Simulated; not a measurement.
## Structures of CaF2: which is lowest?

Plane-wave DFT with scalar-relativistic PAW potentials, cutoff 500 eV, Γ-centred meshes chosen by cell and gap, Gaussian smearing with energies taken to zero width. Every cell was relaxed (cell and atoms) in a run of its own, within the symmetry of its start. Functional: r2SCAN.

Relaxed structures (starts from databases or built by putting these elements on another compound's sites):
A. I4/mmm, 3 atoms in the computed cell, a = 3.172 Å, c = 7.029 Å; sites (symmetry × multiplicity) Ca 4/mmm × 2, F 4mm × 4; start: built
B. Pnma, 12 atoms in the computed cell, a = 5.927 Å, b = 3.562 Å, c = 6.971 Å; sites (symmetry × multiplicity) Ca .m. × 4, F .m. × 4 + .m. × 4; start: database
C. Pmc2_1, 6 atoms in the computed cell, a = 3.473 Å, b = 4.126 Å, c = 5.895 Å; sites (symmetry × multiplicity) Ca m.. × 2, F m.. × 2 + m.. × 2; start: database
D. I4_1/amd, 6 atoms in the computed cell, a = 2.973 Å, c = 20.204 Å; sites (symmetry × multiplicity) Ca -4m2 × 4, F 2mm. × 8; start: built
E. Fm-3m, 3 atoms in the computed cell, a = 5.439 Å; sites (symmetry × multiplicity) Ca m-3m × 4, F -43m × 8; start: database

Problem. Rank them by energy. Could pressure change the order?

Solution.
```csv
structure,group,E − E(lowest) (meV/atom),V (Å³/atom),gap on mesh (eV)
E,Fm-3m,0.0,13.41,8.03
B,Pnma,35,12.27,8.73
C,Pmc2_1,202,14.08,7.07
A,I4/mmm,381,11.79,5.68
D,I4_1/amd,519,14.88,5.46
```

E is lowest, 35 meV/atom under B. B is denser by 1.14 Å³/atom, so pressure favours it: ΔE/ΔV, with ΔE in eV and 1 eV/Å³ = 160.2 GPa, gives about 4.9 GPa for equal enthalpy if both cells were rigid, a rough figure since the two compress differently. Other structures may lie lower than all of these, and vibrations aren't counted.

Cost: 5 timed runs behind this (r2SCAN cell relaxation; inputs of 3 to 12 atoms) needed 5.6 s to 9.9 min of wall time each (median 89 s), on 1 to 8 threads of various Arm Neoverse and Intel Xeon processors. Launch command of the longest: `dft run input.yaml --threads 1 --pin off --max-ram 3072MiB --backend cpu --events-out ev --progress --plain --runs-dir out`. The hosts were shared, so the times are rough. The program was a development build.
